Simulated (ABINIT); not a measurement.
Input of an ABINIT 10.8.3 (patched build) run:

The input run.abi:

```
pp_dirpath "./"
pseudos "Pt.GGA_PBE-JTH.xml, Mn.GGA_PBE-JTH.xml"

acell 5.3479249327 5.3479249327 6.9163976161
rprim
     1.0000000000     0.0000000000     0.0000000000
     0.0000000000     1.0000000000     0.0000000000
     0.0000000000     0.0000000000     1.0000000000
ntypat 2
znucl 78 25
natom 2
typat 1 2
xcart
     1.4150000000     1.4150000000     1.8300000000
     0.0000000000     0.0000000000     0.0000000000 Angstrom

ecut 26.0
pawecutdg 48.0
pawxcdev 0

kptopt 1
ngkpt 9 9 7
nshiftk 1
shiftk 0.0 0.0 0.0

ixc -116133

nband 18
occopt 3
tsmear 0.00183747

nsppol 2
spinat
     0.0000000000     0.0000000000     0.0000000000
     0.0000000000     0.0000000000     5.0000000000

nstep 100
tolvrs 1.0e-9

iomode 3
prtwf 0
prteig 0
prtebands 0
enunit 1
prtden 1
prtvha 1
prtvclmb 1
prtpot 1
```

Potentials or basis: JTH PAW PBE v2.0.

Launch:

```sh
$ abinit run.abi > log 2>&1
```

**Question.** Estimate the pressure.

**Answer.** -3.3 GPa.

**Question.** What does it give for the band gap on the k mesh?

**Answer.** None (metal or under the smearing width).

**Question.** Predict the site moments.

**Answer.** Pt +0.35; Mn +3.61 μB.

Stress tensor (GPa, compression positive):
```
-1.91  0.00  0.00
 0.00 -1.91  0.00
 0.00  0.00 -6.08
```

Caveat: the PAW data sets were made with another functional, which shifts forces and pressure a little. Spin-orbit coupling is left out, which matters for the levels of Pt.

The PBEsol single point behind this (2 atoms in its input) took 2.8 min of wall time on one thread of Arm Neoverse V2. The host was shared, so the time is rough.
